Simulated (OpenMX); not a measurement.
Crystal: TiCo3.

```xyz
4
Lattice="3.5710 0.0000 0.0000 0.0000 3.5710 0.0000 0.0000 0.0000 3.5710" Properties=species:S:1:pos:R:3 pbc="T T T"
Co    1.7855    1.7855    0.0000
Co    1.7855    0.0000    1.7855
Co    0.0000    1.7855    1.7855
Ti    0.0000    0.0000    0.0000
```

```yaml
Program: OpenMX 3.8.5
Task: single point
Functional: PBE
Potentials_or_basis: OpenMX 2013 PBE set, Co6.0H-s3p2d2, Ti7.0-s3p2d2, grid cutoff 500 Ry
k_mesh: 9 × 9 × 9
Occupations: fermi-dirac, width 0.05 eV
Spin: collinear spin, ferromagnetic start
Starting_moments: "[2.0, 2.0, 2.0, 1.0] μB"
```

On this cell: pressure 10.4 GPa; largest force zero by symmetry; net moment 2.70 μB per cell; site moments Co +1.12; Ti -0.67 μB; band gap on the k mesh none (metal or under the smearing width).

The same run follows on a disturbed copy (atoms moved at random, drawn with an rms of 0.05 Å):

```
Co Ti
1.0
     3.57100    0.00000    0.00000
     0.00000    3.57100    0.00000
     0.00000    0.00000    3.57100
Co Ti
3 1
Direct
  0.49342 0.50418 0.99762
  0.50456 0.99493 0.50257
  0.98647 0.50451 0.50420
  0.99035 0.00926 0.98876
```

What does the disturbed cell give?

The energy (extrapolated to zero smearing) moves by +11.4 meV/atom; pressure 10.8 GPa; largest force 0.808 eV/Å; net moment 2.69 μB per cell; site moments Co +1.12; Ti -0.67 μB; band gap on the k mesh none (metal or under the smearing width).

Forces on the atoms (eV/Å):
```
Co  -0.177 -0.036  0.206
Co  -0.637  0.296 -0.399
Co   0.368 -0.057 -0.471
Ti   0.405 -0.188  0.644
```

The forces don't sum to zero, so they hold noise of the program's grid.

Caveats: the basis of atomic orbitals isn't converged, which shifts pressures, moduli and gaps.

Of two timed runs behind this (PBE single point; inputs of 4 atoms), the shorter needed 15 min of wall time and the longer 16 min, on one thread of Arm Neoverse V2. Launch command: `openmx TiCo3.dat -nt 1 > TiCo3.std`. The hosts were shared with other jobs, which can slow a run.
